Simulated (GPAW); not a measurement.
Runs of GPAW 26.7.0 on Te2Mo. It takes space group P6_3/mmc (No. 194, hexagonal). The conventional cell has a = 3.518 Å, b = 3.518 Å, c = 13.974 Å, α = 90.00°, β = 90.00°, γ = 120.00°. Te (site symmetry 3m) has 3 Mo at 2.72 Å as nearest neighbours. Mo (site symmetry -6m2) has 6 Te at 2.72 Å as nearest neighbours. 

```tsv
task	level	potentials or basis	cell	k mesh	cutoff (eV)	maxiter	eigensolver	optimizer	fmax	max steps	gap on the mesh (eV)	pressure (GPa)	relaxed volume (Å³/atom)	largest force (eV/Å)
single point	TB-mBJ	GPAW PAW data sets for LDA (gpaw-data 1.2.1), pw	as given	6 × 6 × 2	600	150	-	-	-	-	(a)	-	-	-
single point	LDA	the program's PAW data sets (release 1.2.1) made for this functional, pw	as given	7 × 7 × 2	450	120	-	-	-	-	0.81	-4.0	-	(c)
single point	PBE	GPAW PAW data sets (gpaw-data 1.2.1), pw	as given	9 × 9 × 2	600	150	-	-	-	-	(d)	2.3	-	0.10
relaxation of cell and atoms	BLYP+D3(BJ)	PAW data sets generated in the run's folder for this functional, pw	relaxed	5 × 5 × 2	600	150	davidson	FIRE	0.02 eV/Å	40	(b)	0.0	24.15	0.01
relaxation of cell and atoms	mBEEF	GPAW PAW data sets (gpaw-data 1.2.1), pw	relaxed	5 × 5 × 2	600	150	-	LBFGS	0.02 eV/Å	60	1.39	-0.1	28.68	0.01
```

Alike in all rows: no spin polarisation; smearing fermi-dirac 0.05 eV.

**Question.** Fill in the values left out.

**Answer.** (a) 0.92; (b) 0.50; (c) 0.39; (d) 0.77.

Caveats: spin-orbit coupling is left out, which moves the levels of the heavy elements; an odd mesh through Γ misses points on the zone boundary, where band edges often lie (some runs); the PAW data sets were made with another functional, which shifts forces and pressure a little (some runs); the real-space grid changes only in steps as the cell moves (some runs); a model potential gives levels but no total energy (some runs); the cutoff is short for stress and forces, so pressures can be off by a GPa or more (some runs); this functional lacks dispersion, which binds the layers, so the pressure and a relaxed spacing across them are unreliable (some runs).

A k mesh can miss the band edges, and the runs leave out spin-orbit coupling on Mo, Te.

Not every run made on this cell is shown here.

Wall times with 6 atoms in the input: LDA single point, 20 s; PBE single point, 2.4 min; TB-mBJ single point, 8.7 min; BLYP+D3(BJ) cell relaxation, 13 min; mBEEF cell relaxation, 28 min. They ran on one thread of various AMD EPYC, Arm Neoverse and Intel Xeon processors. This isn't a like-for-like benchmark. The hosts were shared with other jobs, which can slow a run.
